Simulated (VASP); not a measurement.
# Excitons by G0W0 and the Bethe-Salpeter equation: compounds in the rock-salt structure

PBE, spin-orbit coupling, G0W0 and BSE, VASP 6.6.1. GW step before the BSE: G0W0; k mesh: 4 × 4 × 4.

| System |
|---|
| BaO |
| MgSe |
| CaSe |
| KBr |
| RbBr |
| AgBr |
| BaTe |
| NaI |

Order these by first bright excitation, the largest first.

## Answer

| System | First bright excitation (eV) | Direct quasiparticle gap on the mesh (eV) | Direct Kohn-Sham gap on the mesh (eV) |
|---|---|---|---|
| KBr | 5.29 | 6.47 | 4.27 |
| RbBr | 5.21 | 6.34 | 4.19 |
| NaI | 4.27 | 5.11 | 3.30 |
| CaSe | 3.81 | 4.29 | 2.85 |
| MgSe | 3.27 | 3.64 | 2.43 |
| AgBr | 3.02 | 3.44 | 2.40 |
| BaO | 2.41 | 2.93 | 1.91 |
| BaTe | 1.83 | 2.18 | 1.46 |

Limits: The 4×4×4 mesh is coarse for a spectrum: peaks stand apart that a denser mesh merges, and ε at zero frequency comes out too high; bands, mesh and cutoff of the G0W0 step are small, so absolute energies aren't converged; the pairs hold 8 valence and 8 conduction bands, and what lies beyond is missing from ε; the run without spin-orbit coupling holds singlets alone, the other one triplet-like states too; the excitation given is the first strong one; on so coarse a mesh the pull between electron and hole comes out too strong, so excitations lie too far below the gap.

## Input for BaO

INCAR.step1:
```
PREC = Accurate
ENCUT = 420
ISMEAR = 0
SIGMA = 0.02
EDIFF = 1E-8
LASPH = T
KPAR = 4
LWAVE = T
LCHARG = F
LSORBIT = T
MAGMOM = 6*0
GGA_COMPAT = F
```

INCAR.step2, as INCAR.step1 but for:
```
- EDIFF = 1E-8
+ EDIFF = 1E-7
+ ALGO = Exact
+ NELM = 1
+ LOPTICS = T
+ ISTART = 1
+ NBANDS = 80
+ NEDOS = 2000
```

INCAR.step3:
```
PREC = Accurate
ENCUT = 420
ISMEAR = 0
SIGMA = 0.02
LASPH = T
KPAR = 4
LWAVE = T
LCHARG = F
ALGO = EVGW0
NELMGW = 1
ISTART = 1
NBANDS = 80
ENCUTGW = 100
NOMEGA = 48
NBANDSGW = 40
PRECFOCK = Fast
LSORBIT = T
MAGMOM = 6*0
GGA_COMPAT = F
```

INCAR.step4:
```
PREC = Accurate
ENCUT = 420
ISMEAR = 0
SIGMA = 0.02
LASPH = T
KPAR = 4
LWAVE = F
LCHARG = F
ALGO = BSE
NBANDS = 80
NBANDSO = 8
NBANDSV = 8
IBSE = 2
NBSEEIG = 4
ENCUTGW = 100
PRECFOCK = Fast
ANTIRES = 0
OMEGAMAX = 25
CSHIFT = 0.15
NOMEGA = 1000
ISTART = 1
LSORBIT = T
MAGMOM = 6*0
GGA_COMPAT = F
```

KPOINTS:
```
k-points
0
Gamma
  4 4 4
```

POSCAR:
```
BaO
1.0
    0.0000000000      2.7500000000      2.7500000000
    2.7500000000      0.0000000000      2.7500000000
    2.7500000000      2.7500000000      0.0000000000
Ba O
1 1
Direct
    0.0000000000      0.0000000000      0.0000000000
    0.5000000000      0.5000000000      0.5000000000
```

Commands (each step's output is kept before the next begins):
```
cat potpaw_PBE.64/Ba_sv_GW/POTCAR potpaw_PBE.64/O_GW/POTCAR > POTCAR
cp INCAR.step1 INCAR
mpirun -np 4 vasp_ncl > vasp.out
cp INCAR.step2 INCAR
mpirun -np 4 vasp_ncl > vasp.out
cp INCAR.step3 INCAR
mpirun -np 4 vasp_ncl > vasp.out
cp INCAR.step4 INCAR
mpirun -np 4 vasp_ncl > vasp.out
```

Timing: 8 timed runs behind this (inputs of 2 atoms) took 63 s to 6.4 min of wall time each (median 2 min), on 4 MPI ranks of various AMD EPYC and Intel Xeon processors. The hosts were shared, so the times are rough.
